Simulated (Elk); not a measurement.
# Pb in Elk: band structure with LDA

Aim: the band structure of Pb with LDA.

Everything below comes from runs of Elk 11.2.3 (patched build). Logs are shortened: lines on timing, memory, paths and dates and some standing lists are left out, and cuts for length are marked.

## 1. The cell of the first run

The cell holds a slab with vacuum, 5 atoms: a = 3.480 Å, b = 3.480 Å, c = 26.180 Å, α = 90.00°, β = 90.00°, γ = 120.00°.

## 2. Band structure, LDA (the (0 0 1) slab of Pb, cut from the database cell, not relaxed)

elk.in reads:

```
tasks
  0
  21

xctype
  3

rgkmax
  8.0

gmaxvr
  14.0

lmaxapw
  9

lmaxo
  8

nrmtscf
  1.5

nempty
  8

epspot
  1e-06

epsengy
  1e-05

maxscl
  120

stype
  3

swidth
  0.001837466

tforce
  .true.

plot1d
  8 80
  0.0 0.0 0.0
  0.5 0.0 0.0
  0.3333333333 0.3333333333 0.0
  0.0 0.0 0.0
  0.0 0.0 0.5
  0.5 0.0 0.5
  0.3333333333 0.3333333333 0.5
  0.0 0.0 0.5

sppath
  './'

avec
  6.57624821867 0.00000000000 0.00000000000
  -3.28812410941 5.69519801900 0.00000000000
  0.00000000000 0.00000000000 49.47302994270

atoms
  1
  'Pb.in'
  5
  0.6666666667 0.3333333334 0.2864782277   0.000 0.000 0.000
  0.3333333333 0.6666666666 0.3932391138   0.000 0.000 0.000
  0.6666666667 0.3333333334 0.5000000000   0.000 0.000 0.000
  0.3333333333 0.6666666666 0.6067608862   0.000 0.000 0.000
  0.6666666667 0.3333333334 0.7135217723   0.000 0.000 0.000

ngridk
  9 9 1
```

Pb.in reads:

```
 'Pb'                                       : spsymb
 'lead'                                     : spname
  -82.0000                                  : spzn
   377702.4943                              : spmass
  0.220863E-06    2.8000    53.2955    700    : rminsp, rmt, rmaxsp, nrmt
  24                                        : nstsp
   1   0   1   2.00000  T                   : nsp, lsp, ksp, occsp, spcore
   2   0   1   2.00000  T
   2   1   1   2.00000  T
   2   1   2   4.00000  T
   3   0   1   2.00000  T
   3   1   1   2.00000  T
   3   1   2   4.00000  T
   3   2   2   4.00000  T
   3   2   3   6.00000  T
   4   0   1   2.00000  T
   4   1   1   2.00000  T
   4   1   2   4.00000  T
   4   2   2   4.00000  T
   4   2   3   6.00000  T
   4   3   3   6.00000  T
   4   3   4   8.00000  T
   5   0   1   2.00000  T
   5   1   1   2.00000  T
   5   1   2   4.00000  T
   5   2   2   4.00000  F
   5   2   3   6.00000  F
   6   0   1   2.00000  F
   6   1   1   1.00000  F
   6   1   2   1.00000  F
   1                                        : apword
    0.1500   0  F                           : apwe0, apwdm, apwve
   0                                        : nlx
   5                                        : nlorb
   0   2                                    : lorbl, lorbord
    0.1500   0  F                           : lorbe0, lorbdm, lorbve
    0.1500   1  F
   1   2                                    : lorbl, lorbord
    0.1500   0  F                           : lorbe0, lorbdm, lorbve
    0.1500   1  F
   2   2                                    : lorbl, lorbord
    0.1500   0  F                           : lorbe0, lorbdm, lorbve
    0.1500   1  F
   2   2                                    : lorbl, lorbord
    0.1500   0  F                           : lorbe0, lorbdm, lorbve
   -0.7322   0  T
   0   2                                    : lorbl, lorbord
    0.1500   0  F                           : lorbe0, lorbdm, lorbve
   -0.4439   0  T
```

Potentials or basis: APW+lo.

On the command line:

```bash
> OMP_NUM_THREADS=8 elk
```

INFO.OUT:

```text
┌─────────────────────────┐
│ Elk code version 11.2.3 │
└─────────────────────────┘

All units are atomic (Hartree, Bohr, etc.)

┌─────────────────────────────────────────────────┐
│ Ground-state run starting from atomic densities │
└─────────────────────────────────────────────────┘

Lattice vectors :
   6.576248219       0.000000000       0.000000000
  -3.288124109       5.695198019       0.000000000
   0.000000000       0.000000000       49.47302994

Reciprocal lattice vectors :
  0.9554361542      0.5516213208      -0.000000000
   0.000000000       1.103242642       0.000000000
   0.000000000      -0.000000000      0.1270022336

Unit cell volume      :    1852.915163
Brillouin zone volume :   0.1338702486

Muffin-tin inner radius fraction :   0.1000000000E-01

Nuclei treated as point charges

Species : 1 (Pb)
 parameters loaded from : Pb.in
 name : lead
 nuclear charge    :   -82.00000000
 electronic charge :    82.00000000
 atomic mass :    377702.4943
 muffin-tin radius :    2.800000000
 number of radial points in muffin-tin :   1049
 inner part over the whole radius :   0.9991470427E-02
 number on inner part of muffin-tin    :    761
 approximate nuclear radius :   0.1047603524E-03
 number of mesh points to nuclear radius :    412
 atomic positions (lattice), magnetic fields (Cartesian) :
  1 :   0.00000000  0.00000000  0.00000000    0.00000000  0.00000000  0.00000000
  2 :   0.66666667  0.33333333  0.10676089    0.00000000  0.00000000  0.00000000
  3 :   0.00000000  0.00000000  0.21352177    0.00000000  0.00000000  0.00000000
  4 :   0.66666667  0.33333333  0.32028266    0.00000000  0.00000000  0.00000000
  5 :   0.00000000  0.00000000  0.42704354    0.00000000  0.00000000  0.00000000

Total number of atoms per unit cell :    5
Total muffin-tin volume :    459.7616129
 ratio of muffin-tin to unit cell volume :   0.2481287984

Spin treatment :
 spin-unpolarised

Number of Bravais lattice symmetries :   24
Number of crystal symmetries         :   12
Crystal has no inversion symmetry
Complex Hermitian eigensolver will be used

k-point grid :      9     9     1
k-point offset :    0.000000000       0.000000000       0.000000000
k-point set is reduced with full crystal symmetry group
Total number of k-points :       19

Muffin-tin radius times maximum |G+k| :    8.000000000
 using average radius
Maximum |G+k| for APW functions       :    2.857142857
Maximum (1/2)|G+k|²                   :    4.081632653
Maximum |G| for potential and density :    14.00000000
Constant for pseudocharge density :   10
 order of it for each species :   17
 order of it for pair densities of each species (exact exchange by exxq0 0: 19) :   13
Radial integration step length :    1

G-vector grid sizes :     30    30   224
Number of G-vectors :    85919

Maximum angular momentum used for
 APW functions            :    9
 outer part of muffin-tin :    8
 inner part of muffin-tin :    2

Total nuclear charge    :   -410.0000000
Total core charge       :    340.0000000
Total valence charge    :    70.00000000
Total excess charge     :    0.000000000
Total electronic charge :    410.0000000

Effective Wigner radius, rₛ :    1.025638598

Number of empty states         :     40
Total number of valence states :     76
Total number of core states    :    340

Third-order local-orbitals added for an l without core states : T
Total number of local-orbitals :     75

Exchange-correlation functional :      3     0     0
 Perdew-Wang/Ceperley-Alder, Phys. Rev. B 45, 13244 (1992)
 gradient requirement :    0
 local density approximation (LDA)

Smearing type :    3
[... 16 lines left out ...]

Energies :
 Fermi                       :    -0.31585349537844E-01
 sum of occupied eigenvalues :     -64785.745843146
 electron kinetic            :      121738.89063294
 core electron kinetic       :      121093.62487487
 Coulomb                     :     -224433.60160521
 Coulomb potential           :     -183944.73810404
 nuclear-nuclear             :      18102.924255135
 electron-nuclear            :     -301205.32452079
 Madelung                    :     -132461.23255319
 xc potential                :     -2579.8983720440
 exchange                    :     -1851.4803903820
 correlation                 :     -43.107607354866
 electron entropic           :    -0.78233211567618E-03
 total energy                :     -104589.29975234

Density of states at Fermi energy :    71.55540058
 (states/Hartree/unit cell)

Estimated indirect band gap :   0.4230324620E-02
 from k-point 17 to k-point 13
Estimated direct band gap   :   0.1394484118E-01
 at k-point 7

Charges :
 core                        :    340.0000000
 valence                     :    70.00000000
 interstitial                :    8.322849364
 muffin-tins (core leakage)
  species : 1 (Pb)
   atom 1                    :    80.23453819     (  0.1237184441E-02)
   atom 2                    :    80.41714835     (  0.1250468864E-02)
   atom 3                    :    80.37377756     (  0.1250520765E-02)
   atom 4                    :    80.41714835     (  0.1250468864E-02)
   atom 5                    :    80.23453819     (  0.1237184441E-02)
 total in muffin-tins        :    401.6771506
 total calculated charge     :    409.9937197
 total charge                :    410.0000000
 error                       :   0.6280304887E-02

┌─────────────────┐
│ Loop number : 2 │
└─────────────────┘

Energies :
 Fermi                       :    -0.29950146245061E-01
 sum of occupied eigenvalues :     -64785.158456161
 electron kinetic            :      121737.46772010
 core electron kinetic       :      121092.40479187
 Coulomb                     :     -224433.76540229
 Coulomb potential           :     -183951.13038438
 nuclear-nuclear             :      18102.924255135
 electron-nuclear            :     -301199.25930855
 Madelung                    :     -132458.20021010
 xc potential                :     -2571.4957918839
 exchange                    :     -1851.4845639529
 correlation                 :     -43.107579189933
 electron entropic           :    -0.76181301292943E-03
 total energy                :     -104590.89058714

Density of states at Fermi energy :    68.84184588
 (states/Hartree/unit cell)

Estimated indirect band gap :   0.4170588762E-02
 from k-point 17 to k-point 1
Estimated direct band gap   :   0.1442155238E-01
 at k-point 4

Charges :
 core                        :    340.0000000
 valence                     :    70.00000000
 interstitial                :    8.324892072
 muffin-tins (core leakage)
  species : 1 (Pb)
   atom 1                    :    80.24547383     (  0.1236348445E-02)
   atom 2                    :    80.41030048     (  0.1249795018E-02)
   atom 3                    :    80.36355931     (  0.1249772460E-02)
   atom 4                    :    80.41030048     (  0.1249795018E-02)
   atom 5                    :    80.24547383     (  0.1236348445E-02)
 total in muffin-tins        :    401.6751079
 total calculated charge     :    409.9937236
 total charge                :    410.0000000
 error                       :   0.6276367801E-02

RMS change in Kohn-Sham potential (target) :   0.1101488864     (  0.1000000000E-05)
Absolute change in total energy (target)   :    1.590834798     (  0.1000000000E-04)

[... 18 loops left out; their totals and residuals stand in TOTENERGY.OUT and RMSDVS.OUT ...]

┌──────────────────┐
│ Loop number : 21 │
└──────────────────┘

Energies :
 Fermi                       :     0.58162352555604E-01
 sum of occupied eigenvalues :     -64756.465265470
 electron kinetic            :      121748.74820371
 core electron kinetic       :      121097.56790652
 Coulomb                     :     -224440.87130010
 Coulomb potential           :     -183989.32811395
 nuclear-nuclear             :      18102.924255135
 electron-nuclear            :     -301175.33447545
 Madelung                    :     -132446.20724312
 xc potential                :     -2515.8853552256
 exchange                    :     -1851.7662338574
 correlation                 :     -43.113132131037
 electron entropic           :    -0.10437871205738E-02
 total energy                :     -104587.00350616

Density of states at Fermi energy :    101.8461814
 (states/Hartree/unit cell)

Estimated indirect band gap :   0.4130851333E-02
 from k-point 1 to k-point 17
Estimated direct band gap   :   0.1198960135E-01
 at k-point 7

Charges :
 core                        :    340.0000000
 valence                     :    70.00000000
 interstitial                :    8.275298425
 muffin-tins (core leakage)
  species : 1 (Pb)
   atom 1                    :    80.30746126     (  0.1189187766E-02)
   atom 2                    :    80.37431854     (  0.1198462073E-02)
   atom 3                    :    80.36114198     (  0.1197283550E-02)
   atom 4                    :    80.37431854     (  0.1198462073E-02)
   atom 5                    :    80.30746126     (  0.1189187766E-02)
 total in muffin-tins        :    401.7247016
 total calculated charge     :    409.9939823
 total charge                :    410.0000000
 error                       :   0.6017650495E-02

RMS change in Kohn-Sham potential (target) :   0.1250262085E-07 (  0.1000000000E-05)
Absolute change in total energy (target)   :   0.8043614798E-05 (  0.1000000000E-04)

Convergence targets achieved

┌──────────────────┐
│ Loop number : 22 │
└──────────────────┘

Energies :
 Fermi                       :     0.58162356901197E-01
 sum of occupied eigenvalues :     -64756.465263689
 electron kinetic            :      121748.74820510
 core electron kinetic       :      121097.56790770
 Coulomb                     :     -224440.87130023
 Coulomb potential           :     -183989.32811795
 nuclear-nuclear             :      18102.924255135
 electron-nuclear            :     -301175.33447172
 Madelung                    :     -132446.20724125
 xc potential                :     -2515.8853508381
 exchange                    :     -1851.7662338579
 correlation                 :     -43.113132130974
 electron entropic           :    -0.10437871109871E-02
 total energy                :     -104587.00350490

Density of states at Fermi energy :    101.8461807
 (states/Hartree/unit cell)

Estimated indirect band gap :   0.4130851510E-02
 from k-point 1 to k-point 17
Estimated direct band gap   :   0.1198960172E-01
 at k-point 4

Charges :
 core                        :    340.0000000
 valence                     :    70.00000000
 interstitial                :    8.275298421
 muffin-tins (core leakage)
  species : 1 (Pb)
   atom 1                    :    80.30746127     (  0.1189187765E-02)
   atom 2                    :    80.37431853     (  0.1198462072E-02)
   atom 3                    :    80.36114198     (  0.1197283547E-02)
   atom 4                    :    80.37431853     (  0.1198462072E-02)
   atom 5                    :    80.30746127     (  0.1189187765E-02)
 total in muffin-tins        :    401.7247016
 total calculated charge     :    409.9939823
 total charge                :    410.0000000
 error                       :   0.6017650488E-02

┌──────────────────────────────┐
│ Self-consistent loop stopped │
└──────────────────────────────┘

Warning : core states of species 1 leak from the muffin-tin :   0.1198462072E-02

Wrote STATE.OUT

Forces :
 species :    1 (Pb)
  atom :    1
   Hellmann-Feynman          :    -0.00000000    0.00000000    0.04058991
   IBS                       :     0.00000000   -0.00000000   -0.03587225
   total force               :    -0.00000000   -0.00000000    0.00471766
   total magnitude           :     0.00471766
  atom :    2
   Hellmann-Feynman          :     0.00000000    0.00000000   -0.07889362
   IBS                       :    -0.00000000   -0.00000000    0.07257058
   total force               :    -0.00000000    0.00000000   -0.00632303
   total magnitude           :     0.00632303
  atom :    3
   Hellmann-Feynman          :    -0.00000000   -0.00000000    0.00000000
   IBS                       :     0.00000000    0.00000000    0.00000000
   total force               :     0.00000000   -0.00000000    0.00000000
   total magnitude           :     0.00000000
  atom :    4
   Hellmann-Feynman          :     0.00000000    0.00000000    0.07889362
   IBS                       :    -0.00000000   -0.00000000   -0.07257058
   total force               :     0.00000000    0.00000000    0.00632303
   total magnitude           :     0.00632303
  atom :    5
   Hellmann-Feynman          :    -0.00000000    0.00000000   -0.04058991
   IBS                       :     0.00000000   -0.00000000    0.03587225
   total force               :    -0.00000000   -0.00000000   -0.00471766
   total magnitude           :     0.00471766
```

Run time: 74 s. Hardware: 8 threads of Arm Neoverse V2, shared host; peak memory 0.78 GiB.

What came out:

- Free energy: -2845957.3487 eV
- Largest force: 0.325 eV/Å
- Band gap along the path: none (metal or under the smearing width)
- Density of states at the Fermi level: 3.74 states/eV per cell

Forces in eV/Å, atoms in the order of the input:
```
Pb   0.000  0.000  0.243
Pb   0.000  0.000 -0.325
Pb   0.000  0.000  0.000
Pb   0.000  0.000  0.325
Pb   0.000  0.000 -0.243
```

Levels at the corners of the path, in eV from the Fermi level:
```
point  band 31  band 32  band 33  band 34  band 35  band 36  band 37  band 38  band 39  band 40
    Γ    -3.72    -2.14    -0.11     2.04     3.45     3.57     5.06     5.27     5.63     5.63
    M    -3.74    -3.68    -3.14    -2.72    -1.87     0.03     1.39     2.11     2.13     2.71
    K    -2.74    -2.37    -2.23    -2.18    -1.53    -1.41    -1.22    -0.68    -0.43     0.42
    Γ    -3.72    -2.14    -0.11     2.04     3.45     3.57     5.06     5.27     5.63     5.63
    A    -3.72    -2.14    -0.11     2.05     3.23     4.13     4.29     5.63     5.63     6.07
    L    -3.74    -3.68    -3.14    -2.72    -1.87     0.03     1.39     2.11     2.13     2.71
    H    -2.74    -2.37    -2.23    -2.18    -1.53    -1.41    -1.22    -0.68    -0.43     0.42
    A    -3.72    -2.14    -0.11     2.05     3.23     4.13     4.29     5.63     5.63     6.07
```

Caveat: with lmaxo under 10 this program's forces and energies of distorted or low-symmetry cells aren't converged; spin-orbit coupling is left out, which moves the levels of the heavy elements; some core charge leaks from the spheres.
